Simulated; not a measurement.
# What a change of settings does to a run on NiO$_{2}$

The cell is the one relaxed in the Materials Project (mp-510753), not relaxed further here; entries there can be hypothetical.

First run: DFT, PBE, all-electron PAW with datasets made for the crystal, scalar-relativistic.

Command: `dft run input.yaml --threads 1 --pin off --max-ram 4096MiB --backend cpu --events-out ev --progress --plain --runs-dir out` The run took about 30 s on 1 thread of a shared machine.

```yaml
crystal:
  lattice:
    - [2.798781865, 0.0, 0.0]
    - [-1.3993909325, 2.4238161948, 0.0]
    - [0.0, 0.0, 4.618273]
  atoms:
    - { symbol: Ni, position: [0.0, 0.0, 0.5] }
    - { symbol: O, position: [0.6666666667, 0.3333333333, 0.706039] }
    - { symbol: O, position: [0.3333333333, 0.6666666667, 0.293961] }
kpoints:
  mp_grid: { grid: [11, 11, 6] }
  band_path:
    path:
      - [0.0, 0.0, 0.0]
      - [0.5, 0.0, 0.0]
      - [0.3333333333, 0.3333333333, 0.0]
      - [0.0, 0.0, 0.0]
      - [0.0, 0.0, 0.5]
      - [0.5, 0.0, 0.5]
      - [0.3333333333, 0.3333333333, 0.5]
      - [0.0, 0.0, 0.5]
      - [0.5, 0.0, 0.5]
    npoints: 8
scf:
  occupations: { method: fermi_dirac, width: 0.02 }
hamiltonian:
  xc: pbe
  pseudopotentials: { kind: all_electron, datasets: crystal }
output:
  forces: true
  stress: true
  eigenvalues: true
  efg: { contact_densities: true }
```

Result: converged; pressure 2.87 GPa; largest force 0.044 eV/Å; gap on the k mesh 0.97 eV (the mesh can miss the band edges); 10 SCF iterations.

The input is then changed:

```diff
@@ -9,5 +9,5 @@
     - { symbol: O, position: [0.3333333333, 0.6666666667, 0.293961] }
 kpoints:
-  mp_grid: { grid: [11, 11, 6] }
+  mp_grid: { grid: [16, 16, 9] }
   band_path:
     path:
@@ -27,4 +27,5 @@
   xc: pbe
   pseudopotentials: { kind: all_electron, datasets: crystal }
+  dispersion: d3bj
 output:
   forces: true
```

Question: What does the second run give?

Answer: It converged; pressure 0.61 GPa; largest force 0.028 eV/Å; gap on the k mesh 0.99 eV (the mesh can miss the band edges); 10 SCF iterations.
